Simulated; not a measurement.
**BaZn: stress in a strained cell**

BaZn is deformed so: equal xy, yz and zx engineering shear strains of -2 %. What stress and forces result, by LAPW, PAW and all-electron datasets made for the crystal?

Computed with an electronic-structure code (DFT r²SCAN, scalar-relativistic, unless a step's input says otherwise).

### Step 1. The structure to begin with

Symmetry: Pm-3m, No. 221, cubic system. The conventional cell has a = 4.079 Å, b = 4.079 Å, c = 4.079 Å, α = 90.00°, β = 90.00°, γ = 90.00°. Ba (site symmetry m-3m) has 8 Zn at 3.53 Å as nearest neighbours. Around Zn (site symmetry m-3m) lie 8 Ba at 3.53 Å.

Coordinates:

```xyz
2
Lattice="4.0785 0.0000 0.0000 0.0000 4.0785 0.0000 0.0000 0.0000 4.0785" Properties=species:S:1:pos:R:3 pbc="T T T"
Ba    0.0000    0.0000    0.0000
Zn    2.0393    2.0393    2.0393
```

Atoms are numbered in the order of the input: Ba1, Zn2.

### Step 2. The deformed structure

Space group Pm-3m before, R-3m after.

### Step 3. LAPW, all electrons

File input.yaml:

```yaml
crystal:
  lattice:
    - [4.07851334, -0.0407851334, -0.0407851334]
    - [-0.0407851334, 4.07851334, -0.0407851334]
    - [-0.0407851334, -0.0407851334, 4.07851334]
  atoms:
    - { symbol: Ba, position: [0.0, 0.0, 0.0] }
    - { symbol: Zn, position: [0.5, 0.5, 0.5] }
kpoints:
  mp_grid: { grid: [10, 10, 10] }
scf:
  occupations: { method: fermi_dirac, width: 0.03 }
hamiltonian:
  xc: r2scan
  pseudopotentials: { kind: all_electron, lapw: { basis_error: 0.00025 } }
output:
  forces: true
  stress: true
  eigenvalues: true
```

The run is started by

```
dft run input.yaml --threads 1 --pin off --max-ram 2048MiB --backend cpu --events-out ev --progress --plain --runs-dir out
```

Standard output, cut to the lines that bear on the results:

```text
LAPW: plane waves up to 6.386 Å⁻¹, error target 2.5e-4 eV per atom; small_component_spin mean_spin; Zn in spheres of 1.765 Å, 20 of its electrons in bands, Dirac shells []; Ba in spheres of 1.696 Å, 28 of its electrons in bands, Dirac shells []
[...]
Pseudopotentials: kind: all_electron
Pseudopotential: Ba, LAPW, valence charge 28, Koelling and Harmon's equation, gaussian nucleus
Pseudopotential: Zn, LAPW, valence charge 20, Koelling and Harmon's equation, gaussian nucleus
Functional definition: r2SCAN
[...]
Crystal: 2 atoms, lattice volume = 67.823 Å³
Basis set: ecut = 155.37158386022688 eV, 299 PW (Γ), exchange–correlation at level 3
Bands: 29, of which v1, the nominal top of the filled ones, is band 24 counted from 1 (23 counted from 0)
Symmetry: 12 space group operations
Space group: R-3m (ITA 166), of the structure as read, at distance tolerance 4.1e-5 Å
k-points: 116 of 1000
[...]
SCF iter   1: F=—  HF=-270282.023463 eV  |F-HF|=—  |Δ(HF+E_count)|=         —  Δρ=4.78e-3  dr2=1.51e-2  dr2_τ=3.94e-2  ethr=3.12e-5  ⟨swp⟩=3.4  Hψ=23159  notcnv=0
[...]
the basis was enlarged: its passes take 3.3 MiB over the memory plan, 1 of 1 planned eigensolver slots
[...]
SCF iter  10: F=-270282.111704 eV  HF=-270282.111704 eV  |F-HF|=1.92e-9  |Δ(HF+E_count)|=   2.49e-8  Δρ=3.77e-6  dr2=1.44e-8  dr2_τ=1.32e-8  ethr=1.45e-10  ⟨swp⟩=3.0  Hψ=11122  notcnv=0
[...]
SCF converged after 10 iterations
Free energy (F): -270282.111704 eV
[...]
E sigma→0 (E₀):  -270282.109012 eV
Entropy (-TS):   -0.005385 eV (-2.692 meV/atom)
Fermi energy:    10.146762 eV
[...]
--- Forces (eV/Å), atoms counted from 1 ---
  atom   1  Ba    -0.00000000     0.00000000    -0.00000000
  atom   2  Zn     0.00000000     0.00000000    -0.00000000
[...]
--- Stress (GPa, compression-positive) ---
        0.044964       0.360711       0.360711
        0.360711       0.044964       0.360711
        0.360711       0.360711       0.044964
  P = ⅓ Tr σ = 0.0450 GPa (0.450 kbar)
--- Band table (eV; the first three rows and the last of 116) ---
[...]
```

Wall time 32 s (1 thread of Arm Neoverse V2, shared host); peak memory 0.58 GiB.

This run gives: pressure 0.04 GPa; no gap.

### Step 4. PAW with frozen cores

input.yaml: that of step 3 with these lines changed.

```diff
@@ -14,3 +14,3 @@
   xc: r2scan
-  pseudopotentials: { kind: all_electron, lapw: { basis_error: 0.00025 } }
+  pseudopotentials: { kind: paw }
 output:
@@ -19 +19,2 @@
   eigenvalues: true
+  efg: { contact_densities: true }
```

The run is started by

```
dft run input.yaml --threads 1 --pin off --max-ram 2048MiB --backend cpu --events-out ev --progress --plain --runs-dir out
```

Standard output, cut to the lines that bear on the results:

```text
Ba: output.efg is read without spin–orbit coupling, which moves field gradients at and beside such atoms by some per cent and up to a factor of two; PAW files take it under magnetization.noncollinear and magnetization.spin_orbit
[...]
Pseudopotentials: kind: paw
Pseudopotential: Ba, paw, valence charge 10, recommended cutoff 500 eV (meta_gga)
Pseudopotential: Zn, paw, valence charge 12, recommended cutoff 500 eV (meta_gga)
[... 1 set-up line as earlier in the session ...]
[...]
Crystal: 2 atoms, lattice volume = 67.823 Å³
Basis set: ecut = 500 eV, 1755 PW (Γ), exchange–correlation on 120×120×120 points (64 copies of the dense FFT grid, shifted against one another)
Bands: 15, of which v1, the nominal top of the filled ones, is band 11 counted from 1 (10 counted from 0)
[... 2 set-up lines as earlier in the session ...]
[...]
--- Forces (eV/Å), atoms counted from 1 ---
  atom   1  Ba    -0.00000000    -0.00000000    -0.00000000
  atom   2  Zn     0.00000000     0.00000000     0.00000000
[...]
--- Stress (GPa, compression-positive) ---
        0.040936       0.360900       0.360900
        0.360900       0.040936       0.360900
        0.360900       0.360900       0.040936
  P = ⅓ Tr σ = 0.0409 GPa (0.409 kbar)
--- PAW observables at the nuclei: V_zz in 10²¹ V/m², potentials from the cell's mean, atoms counted from 1 ---
  atom   1  Ba V_zz =    -0.397420   η = 0.0000   by run symmetry: allowed
            electrostatic potential = -9621.004247 V   contact ρ = 2064296.741961 e/Å³
  atom   2  Zn V_zz =    +0.766636   η = 0.0000   by run symmetry: allowed
            electrostatic potential = -3944.018340 V   contact ρ = 166484.340738 e/Å³
--- Band table (eV; the first three rows and the last of 116) ---
  k-point 0: bands = ["-21.4512", "-6.0482", "-6.0267", "-6.0267", "0.5621", "0.5621", "0.6219", "0.6454", "0.6454", "2.2558", "8.6041", "8.6041", "11.5841", "11.5841", "11.6465"]
[...]
```

It took 17 s on 1 thread of Arm Neoverse V2, shared host; peak memory 0.57 GiB.

In short: pressure 0.04 GPa; no gap; Vzz Ba1 -0.40 (η = 0.00), Zn2 0.77 (η = 0.00) (10²¹ V/m²).

### Step 5. All-electron PAW on datasets made for the crystal

input.yaml: that of step 4 with these lines changed.

```diff
@@ -14,3 +14,3 @@
   xc: r2scan
-  pseudopotentials: { kind: paw }
+  pseudopotentials: { kind: all_electron, datasets: crystal }
 output:
```

The run is started by

```
dft run input.yaml --threads 1 --pin off --max-ram 2048MiB --backend cpu --events-out ev --progress --plain --runs-dir out
```

Standard output, cut to the lines that bear on the results:

```text
[...]
band count auto-derived: 16 (N_el = 22.0; filled up to band 11; 15 by the electrons, moments and atoms)
Ba: output.efg is read without spin–orbit coupling, which moves field gradients at and beside such atoms by some per cent and up to a factor of two; PAW files take it under magnetization.noncollinear and magnetization.spin_orbit
[...]
[... 1 set-up line as earlier in the session ...]
Pseudopotential: Ba, paw, valence charge 10, recommended cutoff 240 eV (normal), Koelling and Harmon's equation, gaussian nucleus
Pseudopotential: Zn, paw, valence charge 12, recommended cutoff 240 eV (normal), Koelling and Harmon's equation, gaussian nucleus
[... 1 set-up line as earlier in the session ...]
[...]
Crystal: 2 atoms, lattice volume = 67.823 Å³
Basis set: ecut = 240 eV, 575 PW (Γ), exchange–correlation on 90×90×90 points (27 copies of the dense FFT grid, shifted against one another)
[...]
--- Forces (eV/Å), atoms counted from 1 ---
  atom   1  Ba    -0.00000000    -0.00000000    -0.00000000
  atom   2  Zn     0.00000000     0.00000000     0.00000000
[...]
--- Stress (GPa, compression-positive) ---
        0.045367       0.360680       0.360680
        0.360680       0.045367       0.360680
        0.360680       0.360680       0.045367
  P = ⅓ Tr σ = 0.0454 GPa (0.454 kbar)
--- PAW observables at the nuclei: V_zz in 10²¹ V/m², potentials from the cell's mean, atoms counted from 1 ---
  atom   1  Ba V_zz =    -0.401554   η = 0.0000   by run symmetry: allowed
            electrostatic potential = -9621.511455 V   contact ρ = 2061525.012189 e/Å³
  atom   2  Zn V_zz =    +0.796797   η = 0.0000   by run symmetry: allowed
            electrostatic potential = -3943.925726 V   contact ρ = 166454.407388 e/Å³
--- Band table (eV; the first three rows and the last of 116) ---
  k-point 0: bands = ["-19.1031", "-3.7002", "-3.6787", "-3.6787", "2.9206", "2.9206", "2.9811", "3.0036", "3.0036", "4.6011", "10.9485", "10.9485", "13.9290", "13.9290"]
[...]
```

It took 38 s on 1 thread of Arm Neoverse V2, shared host; peak memory 0.8 GiB.

This run gives: pressure 0.05 GPa; no gap; Vzz Ba1 -0.40 (η = 0.00), Zn2 0.80 (η = 0.00) (10²¹ V/m²).

### Step 6. Side by side

Stress (GPa, compression positive):

| method | xx | yy | zz | yz | xz | xy |
| --- | --- | --- | --- | --- | --- | --- |
| LAPW | 0.04 | 0.04 | 0.04 | 0.36 | 0.36 | 0.36 |
| PAW | 0.04 | 0.04 | 0.04 | 0.36 | 0.36 | 0.36 |
| crystal datasets | 0.05 | 0.05 | 0.05 | 0.36 | 0.36 | 0.36 |

```
          method  pressure (GPa)  Vzz Ba1 (10²¹ V/m²)  Vzz Zn2 (10²¹ V/m²)  SCF cycles, all passes  time
            LAPW            0.04                    –                    –                      10  32 s
             PAW            0.04                -0.40                 0.77                       7  17 s
crystal datasets            0.05                -0.40                 0.80                      14  38 s
```

### Step 7. Results

| quantity | value |
| --- | --- |
| pressure | LAPW 0.04, PAW 0.04, crystal datasets 0.05 GPa |
| largest shear or deviatoric stress (LAPW) | 0.36 GPa |

What this shows: The largest part of the stress beyond the pressure is 0.36 GPa in size; the atoms are carried along and not relaxed. No run of the undeformed cell stands beside it, so the pressure holds what the given cell had before the change. PAW: stress within 0.01 GPa of LAPW. Crystal datasets: stress within 0.01 GPa of LAPW. Spin-orbit coupling is left out, though the cell holds Ba; in elements this heavy it can shift bands and gaps by tenths of an eV.
